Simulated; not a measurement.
# GeS: band edges up the ladder, part 2 of 2

Aim: the gap, band edges and levels at named points of GeS.

unnamed code; DFT PBE+D3(BJ), scalar-relativistic, plane waves, PAW. The steps go on from the part before. Steps at another level of theory say so in their titles or inputs.

**4. Levels with HSE06**

input.yaml

```yaml
crystal:
  lattice:
    - [10.6563156772, 0.0, 0.0]
    - [0.0, 3.6793767035, 0.0]
    - [0.0, 0.0, 4.3580862031]
  atoms:
    - { symbol: Ge, position: [0.1244538411, 0.25, 0.135240578] }
    - { symbol: Ge, position: [0.3755461589, 0.75, 0.635240578] }
    - { symbol: Ge, position: [0.6244538411, 0.25, 0.364759422] }
    - { symbol: Ge, position: [0.8755461589, 0.75, 0.864759422] }
    - { symbol: S, position: [0.8493944109, 0.25, 0.494923475] }
    - { symbol: S, position: [0.6506055891, 0.75, -0.005076525] }
    - { symbol: S, position: [0.3493944109, 0.25, 1.005076525] }
    - { symbol: S, position: [0.1506055891, 0.75, 0.505076525] }
basis:
  ecutwfc: 420
kpoints:
  mp_grid: { grid: [2, 4, 4] }
  band_path:
    path:
      - [0.0, 0.0, 0.0]
      - [0.5, 0.0, 0.0]
      - [0.5, 0.5, 0.0]
      - [0.0, 0.5, 0.0]
      - [0.0, 0.0, 0.5]
      - [0.5, 0.0, 0.5]
      - [0.5, 0.5, 0.5]
      - [0.0, 0.5, 0.5]
      - [0.0, 0.0, 0.309896]
    npoints: 1
hamiltonian:
  xc: hse06
scf:
  occupations: { method: fixed }
  n_extra_bands: 7
output:
  eigenvalues: true
  write_density: true
  write_potential: true
  elf: true
  volumetric_format: npy
```

Run with:

```
$ dft run input.yaml --threads 4 --pin off --max-ram 10240MiB --backend cpu --events-out ev --progress --plain --runs-dir out
```

Standard output:

```text
Warning: RAYON_NUM_THREADS=4 ignored (pool sized by the plan → 4); use --threads N
scf.n_extra_bands = 7 over 40 filled bands (N_el = 80.0): the run solves 47 bands
Engine: dft, x86_64-unknown-linux-gnu
Pseudopotentials: kind: paw
Pseudopotential: Ge, paw, valence charge 14, recommended cutoff 420 eV (normal), Ge.paw
Pseudopotential: S, paw, valence charge 6, recommended cutoff 420 eV (normal), S.paw
Functional definition: HSE06
  parameter a = 0.25
  parameter omega = 0.11/bohr
  exchange = pbe_x - a*pbe_x_sr(omega) + a*exact_x_sr(omega)
  correlation = pbe_c
davidson cushion auto → on  (no smearing: the cushion is to keep the highest requested band from converging to the state above it; pin scf.eigensolver.cushion to override)
Crystal: 8 atoms, lattice volume = 170.874 Å³
Basis set: ecut = 420 eV, 3353 PW (Γ)
Bands: 47, of which v1, the nominal top of the filled ones, is band 40 counted from 1 (39 counted from 0)
Symmetry: 8 space group operations
Space group: Pnma (ITA 62), of the structure as read, at distance tolerance 5.5e-5 Å
k-points: 18 of 32
Non-local potential: Ge, projectors of the file, l = 0: 2, l = 1: 2, l = 2: 3, l = 3: 1
Non-local potential: S, projectors of the file, l = 0: 2, l = 1: 2, l = 2: 2
PAW form: soft (Blöchl's): semilocal exchange-correlation on the pseudo side does not see the compensation charge
PAW frozen core: Ge, regenerated for the run's functional, and the local potential with it (the file was generated under x = pbe(κ = 0.804, μ = 0.2195149727645171), c = pbe(β = 0.06672455060314922))
PAW frozen core: S, regenerated for the run's functional, and the local potential with it (the file was generated under x = pbe(κ = 0.804, μ = 0.2195149727645171), c = pbe(β = 0.06672455060314922))
PAW one-centre angular grid: Ge, 590 points (default); XC on 64 Gauss nodes
PAW one-centre angular grid: S, 110 points (default); XC on 64 Gauss nodes
Initial density: superposition of atomic densities (neutral atoms: chi_scale 0, normalization atom), corrected by the library's trained network
Initial wavefunctions: pseudopotential atomic-orbital guess
Functional: x = pbe(κ = 0.804, μ = 0.2195149727645171), c = pbe(β = 0.06672455060314922), warm-up for x = pbe(κ = 0.804, μ = 0.2195149727645171) + 0.25 (exact − pbe) at short range (hse, ω = 0.20786987370883472 Å⁻¹), c = pbe(β = 0.06672455060314922); HSE06 as pw.x's `hse` composes it (authors' and Libxc's form: `xc: wpbeh`)
SCF iter   1: F=—  HF=-20790.311382 eV  |F-HF|=—  |Δ(HF+E_count)|=         —  Δρ=1.96e-3  dr2=1.16e-2  ethr=1.77e-3  ⟨swp⟩=6.7  Hψ=3654  notcnv=0
preconditioner: auto → none  [insulator: Δε(μ)=1.236 eV  Ē_g=17.978 eV  n_scr=44 (ndim 8)  ℏωp=25.4 eV  f_vac=0.000]
SCF iter   2: F=—  HF=-20790.310618 eV  |F-HF|=—  |Δ(HF+E_count)|=   7.64e-4  Δρ=9.77e-4  dr2=2.65e-3  ethr=1.45e-5  ⟨swp⟩=5.1  Hψ=2713  notcnv=0  defer=1
iter 3 solved again at ethr=1.72e-7 eV; its pass at ethr=3.31e-6 eV (dr2=1.38e-4 eV) is discarded
SCF iter   3: F=-20790.310509 eV  HF=-20790.310224 eV  |F-HF|=2.85e-4  |Δ(HF+E_count)|=   3.94e-4  Δρ=4.18e-4  dr2=1.40e-4  ethr=1.72e-7  ⟨swp⟩=2.9  Hψ=4095  notcnv=0  defer=1
SCF 1 stopped early in 3 iterations: F = -20790.310509 eV  dr2 = 1.40e-4
Initial density: handed on by an earlier stage of this run
Initial wavefunctions: those handed on with the density
Functional: x = pbe(κ = 0.804, μ = 0.2195149727645171) + 0.25 (exact − pbe) at short range (hse, ω = 0.20786987370883472 Å⁻¹), c = pbe(β = 0.06672455060314922); HSE06 as pw.x's `hse` composes it (authors' and Libxc's form: `xc: wpbeh`)
Exchange kernel: α = 0.2500, screened, ω = 0.2079 Å⁻¹, Wigner–Seitz truncation, v(0) = 1037.2955 eV·Å³, q-mesh 2×4×4, nearest image of the exchange supercell L = 14.72 Å, pair-density grid 48×18×20, without the augmentation charges, whose exchange is taken in its separable form by FFT convolution over the k-point mesh (sized by the pseudopotential files, 72×25×30 at the most), smooth part of the exact exchange by density-matrix convolution
Frozen-core exchange: fock
SCF iter   1: F=—  HF=-20795.377812 eV  |F-HF|=—  |Δ(HF+E_count)|=         —  Δρ=9.07e-3  dr2=6.29e-2  ethr=1.75e-6  ⟨swp⟩=6.6  Hψ=4528  notcnv=0
preconditioner: auto → none  [insulator: Δε(μ)=1.860 eV  Ē_g=10.002 eV  n_scr=44 (ndim 8)  ℏωp=18.0 eV  f_vac=0.000]
SCF iter   2: F=—  HF=-20795.330632 eV  |F-HF|=—  |Δ(HF+E_count)|=   4.72e-2  Δρ=2.60e-3  dr2=9.77e-3  ethr=1.75e-6  ⟨swp⟩=4.0  Hψ=3288  notcnv=0
SCF iter   3: F=—  HF=-20795.358730 eV  |F-HF|=—  |Δ(HF+E_count)|=   2.81e-2  Δρ=1.93e-3  dr2=3.38e-3  ethr=1.75e-6  ⟨swp⟩=4.0  Hψ=3252  notcnv=0
SCF iter   4: F=—  HF=-20795.357586 eV  |F-HF|=—  |Δ(HF+E_count)|=   1.14e-3  Δρ=5.39e-4  dr2=2.87e-4  ethr=1.75e-6  ⟨swp⟩=3.0  Hψ=2549  notcnv=0
SCF iter   5: F=—  HF=-20795.358150 eV  |F-HF|=—  |Δ(HF+E_count)|=   5.64e-4  Δρ=2.41e-4  dr2=1.04e-4  ethr=2.55e-7  ⟨swp⟩=3.3  Hψ=2293  notcnv=0
SCF iter   6: F=-20795.358121 eV  HF=-20795.358124 eV  |F-HF|=2.55e-6  |Δ(HF+E_count)|=   2.65e-5  Δρ=3.89e-5  dr2=1.31e-5  ethr=1.18e-7  ⟨swp⟩=3.0  Hψ=2232  notcnv=0
SCF 2 stopped early in 6 iterations: F = -20795.358121 eV  dr2 = 1.31e-5
hybrid outer 1: dexx = +3.387e-2 eV, tail = 1.40e-4 eV
Exchange kernel: α = 0.2500, screened, ω = 0.2079 Å⁻¹, Wigner–Seitz truncation, v(0) = 1037.2955 eV·Å³, q-mesh 2×4×4, nearest image of the exchange supercell L = 14.72 Å, pair-density grid 48×18×20, without the augmentation charges, whose exchange is taken in its separable form by FFT convolution over the k-point mesh (sized by the pseudopotential files, 72×25×30 at the most), smooth part of the exact exchange by density-matrix convolution
Frozen-core exchange: fock
SCF iter   1: F=—  HF=-20795.357901 eV  |F-HF|=—  |Δ(HF+E_count)|=         —  Δρ=6.07e-5  dr2=7.50e-6  ethr=8.75e-7  ⟨swp⟩=2.9  Hψ=1912  notcnv=0
preconditioner: auto → none  [insulator: Δε(μ)=1.870 eV  Ē_g=10.009 eV  n_scr=44 (ndim 8)  ℏωp=18.0 eV  f_vac=0.000]
SCF iter   2: F=—  HF=-20795.357903 eV  |F-HF|=—  |Δ(HF+E_count)|=   2.02e-6  Δρ=2.57e-5  dr2=1.56e-6  ethr=7.95e-9  ⟨swp⟩=4.0  Hψ=3171  notcnv=0
SCF iter   3: F=—  HF=-20795.357905 eV  |F-HF|=—  |Δ(HF+E_count)|=   2.30e-6  Δρ=1.76e-5  dr2=5.16e-7  ethr=1.44e-9  ⟨swp⟩=3.8  Hψ=2596  notcnv=0  defer=3
SCF iter   4: F=—  HF=-20795.357905 eV  |F-HF|=—  |Δ(HF+E_count)|=   2.20e-7  Δρ=7.15e-6  dr2=1.21e-7  ethr=5.49e-10  ⟨swp⟩=3.0  Hψ=2273  notcnv=0
SCF iter   5: F=-20795.357905 eV  HF=-20795.357905 eV  |F-HF|=6.10e-8  |Δ(HF+E_count)|=   3.96e-7  Δρ=4.78e-6  dr2=7.58e-8  ethr=8.66e-11  ⟨swp⟩=4.2  Hψ=2640  notcnv=0  defer=8
SCF 3 converged in 5 iterations: F = -20795.357905 eV  dr2 = 7.58e-8
hybrid outer 2: dexx = +3.836e-6 eV, tail = 2.37e-7 eV, Δε = 2.59e-3 eV (about 1.34e-4 eV left of the loop's levels)
NSCF: frozen V_eff on 9 k-points
hybrid SCF converged: 2 outer / 11 inner (+3 warm-up), last move |dexx| = 3.84e-6 eV, tail = 2.37e-7 eV
Stability not checked: this state was not tested for a lower state beside it, because the functional holds exact exchange (a hybrid, or Hartree-Fock), whose exchange loop this test does not read (fock_operator; see scf.lower_state_search)
Free energy (F): -20795.357905 eV
Frozen-core exchange: fock
Harris-Foulkes:  -20795.357905 eV  (|F-HF|=6.10e-8)
Internal energy: -20795.357905 eV  (E = F + TS)
E sigma→0 (E₀):  -20795.357905 eV
Fermi energy:    6.599389 eV
--- Per-component energies (eV) ---
  E_band       = -817.794968
  E_kinetic    = 856.408768
  E_local      = -10404.608291  (includes V_loc(G=0)·N_el)
  E_nonlocal   = 1772.920415
  E_hartree    = 4492.614753
  E_xc         = -553.472123
  E_vxc        = -485.726919  (∫ρ·V_xc dr)
  E_exx        = -261.481080  (= α·E_x^exact, valence–valence)
  E_paw        = -10338.147077  (= ΣΔE_a)
  E_vpaw       = -1019.049778  (= ΣTr[D̂ρ^β])
  E_aug_tail   = 0.001339  (compensation charges beyond the density's cutoff)
  E_ewald      = -6357.759720
  E_core_change = -1.834888  (= ΣΔE_core)
  E_smearing   = -0.000000  (= −TS)
  E_closure    = -0.000000  (closes the sum)
  Σ components = -20795.357905   (vs F -20795.357905, Δ=3.64e-12)
--- Band table (eV; the first three rows and the last of 18) ---
  k-point 0: bands = ["-20.9017", "-20.8991", "-20.8944", "-20.8925", "-20.8923", "-20.8914", "-20.8901", "-20.8891", "-20.8553", "-20.8551", "-20.8496", "-20.8495", "-20.8463", "-20.8427", "-20.8347", "-20.8309", "-20.8233", "-20.8225", "-20.8194", "-20.8185", "-9.2673", "-8.8918", "-7.5863", "-6.9650", "-2.0232", "-1.3839", "0.5482", "1.0552", "1.2540", "2.2632", "2.5852", "2.8208", "2.9419", "3.3109", "4.3076", "4.3859", "4.8301", "5.7037", "5.7722", "6.5994", "8.4697", "10.0300", "10.1916", "10.4808", "10.6572", "10.7841", "11.5104"]
  k-point 1: bands = ["-20.9005", "-20.8982", "-20.8953", "-20.8934", "-20.8926", "-20.8912", "-20.8911", "-20.8896", "-20.8537", "-20.8532", "-20.8498", "-20.8492", "-20.8458", "-20.8432", "-20.8341", "-20.8315", "-20.8229", "-20.8221", "-20.8200", "-20.8194", "-8.9496", "-8.5899", "-7.6569", "-7.1715", "-2.7458", "-1.6300", "-0.9744", "0.0023", "1.2528", "3.1030", "3.2624", "3.6033", "3.8518", "3.9247", "4.3172", "4.7341", "4.9787", "5.5275", "6.3598", "6.5580", "8.8795", "9.2320", "9.8285", "10.1803", "10.5504", "10.5828", "11.5993"]
  k-point 2: bands = ["-20.8978", "-20.8978", "-20.8958", "-20.8958", "-20.8925", "-20.8925", "-20.8906", "-20.8906", "-20.8509", "-20.8509", "-20.8501", "-20.8501", "-20.8446", "-20.8446", "-20.8328", "-20.8328", "-20.8214", "-20.8214", "-20.8211", "-20.8211", "-8.1917", "-8.1917", "-7.8481", "-7.8481", "-2.6298", "-2.6298", "-1.3387", "-1.3387", "2.3860", "2.3860", "3.9638", "3.9638", "4.2565", "4.2565", "4.7669", "4.7669", "5.7570", "5.7570", "6.5084", "6.5084", "9.0326", "9.0326", "9.8539", "9.8539", "10.3308", "10.3308", "10.3986"]
  k-point 17: bands = ["-20.8997", "-20.8997", "-20.8997", "-20.8997", "-20.8859", "-20.8859", "-20.8859", "-20.8859", "-20.8516", "-20.8516", "-20.8516", "-20.8516", "-20.8427", "-20.8427", "-20.8427", "-20.8427", "-20.8165", "-20.8165", "-20.8165", "-20.8165", "-7.1905", "-7.1905", "-7.1905", "-7.1905", "-1.9646", "-1.9646", "-1.9646", "-1.9646", "1.5780", "1.5780", "1.5780", "1.5780", "2.2510", "2.2510", "2.2510", "2.2510", "5.0803", "5.0803", "5.0803", "5.0803", "10.3084", "10.3084", "10.3084", "10.3084", "12.3464", "12.3464", "12.3464"]
```

It took 2.8 min on 4 threads of Intel Xeon at 2.70GHz, shared host; peak memory 3.4 GiB.

Levels at named points, in eV from the top of the last band filled by count:

```
point  band 38  band 39  band 40  band 41  band 42  band 43
    Γ    -0.98    -0.91    -0.08     1.79     3.35     3.51
    X    -2.08    -0.43    -0.43     3.15     3.15     3.34
    S    -1.52    -1.52    -1.52     2.43     2.43     2.43
    Y    -1.53    -1.13    -1.13     2.17     2.17     2.18
    Z    -0.92    -0.17    -0.17     2.35     2.35     3.17
    U    -0.76    -0.21    -0.21     2.34     2.34     3.08
    R    -1.60    -1.60    -1.60     3.63     3.63     3.63
    T    -2.34    -1.45    -1.45     3.88     3.88     4.11
 top*    -0.70    -0.42     0.00     2.28     2.47     2.83
```

* Points where the relaxation's level has its edges, typed into the path; another level's edges can lie beside them.

**5. All levels side by side**

```
                          level  k mesh  gap (eV)  least direct gap (eV)              top at  bottom at  CPU time (s)
PBE+D3(BJ) on the hybrid's mesh   2×4×4      1.22                   1.26  (0.00, 0.00, 0.31)          Γ            14
                          HSE06   2×4×4      1.79                   1.87  (0.00, 0.00, 0.31)          Γ           570
```

Gaps are by band count over the mesh and the named points; a gap of 0 means that the bands overlap or touch.

**6. Summary of results**

What follows sums up all 2 parts.

| quantity | value |
| --- | --- |
| gap, HSE06 | 1.79 eV, indirect |

**Reading.** At HSE06 the gap is 1.79 eV, from (0.00, 0.00, 0.31) to Γ. Near these geometries the D3 coefficients change with coordination, as the log warns; steps in energy, slope or pressure can stem from that.
